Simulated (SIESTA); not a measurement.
Runs of SIESTA 5.4.2 on Ac. Symmetry: Fm-3m, No. 225, cubic system. Conventional cell: a = 5.311 Å, b = 5.311 Å, c = 5.311 Å, α = 90.00°, β = 90.00°, γ = 90.00°. Around Ac (site symmetry m-3m) lie 12 Ac at 3.76 Å. 

```tsv
level	gap on the mesh (eV)	pressure (GPa)	relaxed volume (Å³/atom)
vdW-DF2	none	0.0	(b)
vdW-DF-cx	none	0.0	42.29
optB88-vdW	none	0.0	45.46
vdW-DF-C09	none	0.0	42.28
vdW-DF	none	0.0	(a)
```

Alike in all rows: task relaxation of cell and atoms; potentials or basis unnamed-code NC actinides (PBE files), DZP (energy shift 0.003 Ry; two zetas on semicore shells); no spin polarisation; cell relaxed; k mesh 9 × 9 × 9; smearing fermi-dirac 0.05 eV; grid cutoff 800 Ry; energy shift 0.003 Ry.

Fill in the values left out.

(a) 44.69; (b) 53.50.

Caveats: short orbitals over semicore shells can move pressures by several GPa; the potentials were made for another functional, which shifts forces and pressure; spin-orbit coupling is left out, which moves the levels of the heavy elements; the basis of atomic orbitals isn't converged, which shifts pressures, moduli and gaps; the volume moved by over 15 % (some runs).

A k mesh can miss the band edges, and the runs leave out spin-orbit coupling on Ac.

A gap of «none» marks a metal or a gap under the smearing width.

Runs at the PBE level aren't shown here.

Wall times: vdW-DF cell relaxation, 5.7 min; vdW-DF-cx cell relaxation, 6.1 min; vdW-DF-C09 cell relaxation, 6.4 min; vdW-DF2 cell relaxation, 6.5 min; optB88-vdW cell relaxation, 9.4 min. They ran on one thread of Arm Neoverse V2. The times give a sense of scale, and aren't a controlled comparison. The hosts were shared with other jobs.
